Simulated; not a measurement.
## TiS2: generalised stacking fault

The calculation used an electronic-structure code, DFT PBE+D3(BJ), scalar-relativistic, plane waves, PAW. Cutoff 420 eV, Γ-centred 13×13×3 k-points, Gaussian smearing of 0.15 eV. No spin polarisation. Energies are free energies at this smearing, counted from the undisturbed cell; pressure is positive in compression.

The starting cell (relaxed at this level):

```
CELL_PARAMETERS angstrom
-3.35906 0.00000 0.00000
-1.67953 -2.90903 0.00000
0.00000 0.00000 16.54429
ATOMIC_POSITIONS crystal
Ti 0.33333 0.33333 0.29020
Ti 0.33333 0.33333 0.62357
Ti 0.33333 0.33333 0.95683
S 0.66667 0.66667 0.37657
S 0.66667 0.66667 0.70993
S 0.66667 0.66667 0.04320
S 0.00000 0.00000 0.53720
S 0.00000 0.00000 0.87047
S 0.00000 0.00000 0.20383
```

The cut lies on the cell's a–b face, a (0 0 1) plane (indices in the standard cell, whose axes needn't be the Cartesian ones shown) of area 9.77 Å², between layers 1.43 Å apart. Vector c is tilted by f times 1·a + 0·b (length 3.359 Å) with the atoms' Cartesian places fixed: one unrelaxed fault a cell. The cell is metallic on the mesh throughout.

```tsv
f	γ (mJ/m²)
0.0000	0
0.1000	389
0.2000	1675
0.3000	3890
0.4000	6262
0.5000	7314
```

Task: Predict the shear traction, the slope of γ along the slip (GPa) at each point.

Result:
```csv
f,"shear traction, the slope of γ along the slip (GPa)"
0.0000,0.0
0.1000,23.8
0.2000,53.3
0.3000,74.8
0.4000,58.2
0.5000,0.0
```

Cost: 6 runs of about 7.3 core-minutes in all, on Intel Xeon 6975P-C (Granite Rapids) (shared hosts).